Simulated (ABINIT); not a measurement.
Runs of ABINIT 10.8.3 (patched build) on SbAs. Symmetry: R3m, No. 160, trigonal system. The conventional cell has a = 4.065 Å, b = 4.065 Å, c = 11.150 Å, α = 90.00°, β = 90.00°, γ = 120.00°. Sb (site symmetry 3m) has 3 As at 2.73 Å as nearest neighbours. Around As (site symmetry 3m) lie 3 Sb at 2.73 Å. The cell is a database's computed one.

| task | level | potentials or basis | k mesh | cutoff (eV) | bands in the sums | broadening (eV) | scissor shift (eV) | tensor components | fine-grid cutoff | gap on the mesh (eV) | pressure (GPa) | largest force (eV/Å) |
| --- | --- | --- | --- | --- | --- | --- | --- | --- | --- | --- | --- | --- |
| single point | PBEsol | PseudoDojo NC SR PBEsol v0.4.1 standard | 6 × 6 × 6 | 1034 | - | - | - | - | - | none | (b) | (a) |
| single point | LDA | PseudoDojo NC SR LDA v0.4.1 standard | 6 × 6 × 6 | 1088 | - | - | - | - | - | none | -3.3 | 0.04 |
| optical spectrum | PBEsol | PseudoDojo NC SR PBEsol v0.4.1 standard | 8 × 8 × 8 | 1034 | 23 | 0.1 | 0 | [11, 33] | - | none | -2.6 | 0.12 |
| single point | PBEsol | JTH PAW PBE v2.0 sp | 6 × 6 × 6 | 299 | - | - | - | - | 598.65 eV | none | - | 0.12 |

Alike in all rows: no spin polarisation; cell as given; smearing fermi-dirac 0.05 eV.

Problem. Estimate the missing entries.

Solution. (a) 0.07; (b) -2.7.

Caveats: the intraband (Drude) term is left out (some runs); spectra need much finer meshes, so this one isn't converged (some runs); independent-particle spectra lack excitons (some runs); the PAW data sets were made with another functional, which shifts forces and pressure a little (some runs); this set keeps more shells in the core, which shifts pressures and gaps (some runs).

A k mesh can miss the band edges, and the runs leave out spin-orbit coupling on As, Sb.

A gap of «none» marks a metal or a gap under the smearing width.

The runs don't all hold the same shells in valence.

Timing: 4 timed runs behind this (inputs of 2 atoms) took 5 s to 5.5 min of wall time each, on 1 to 4 threads or MPI ranks of Arm Neoverse V1 or Intel Xeon 6975P-C (Granite Rapids). Among them: PBEsol single point (2 runs), 5 to 81 s each on 1 to 4 threads or MPI ranks; LDA single point, 63 s on one thread. Each time covers all that its run computed. The hosts were shared with other jobs, which can slow a run.
